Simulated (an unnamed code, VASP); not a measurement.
**CsBr: VASP beside the unnamed code**

```
Cs Br
1.0
     4.21686    0.00000    0.00000
     0.00000    4.21686    0.00000
     0.00000    0.00000    4.42770
Cs Br
1 1
Direct
  0.00000 0.00000 0.00000
  0.50000 0.50000 0.50000
```

Alike in both runs: task single point; functional PBE; k mesh 6 × 6 × 6; occupations gaussian, width 0.05 eV; no spin polarisation.

```csv
,VASP,unnamed code
version,VASP 6.6.1,unnamed code
potentials or method,"VASP PAW PBE potentials, release 64 (Cs_sv, Br)","scalar-relativistic, plane waves, PAW"
plane-wave cutoff (eV),520,420
valence electrons in the cell,16,16
```

VASP gave:

| Item | Value |
| --- | --- |
| gap on the k mesh at the Fermi level (eV) | 4.41 |
| least direct gap on the mesh (eV) | 4.41 |
| pressure (GPa) | 1.1 |
| largest component of the traceless stress (GPa) | 0.75 |

Question: What did the unnamed code give for the same quantities?

Answer: gap on the k mesh at the Fermi level (eV): 4.42; least direct gap on the mesh (eV): 4.42; pressure (GPa): 1.0; largest component of the traceless stress (GPa): 0.74.

Caveats: spin-orbit coupling is left out, which moves the levels of the heavy elements.
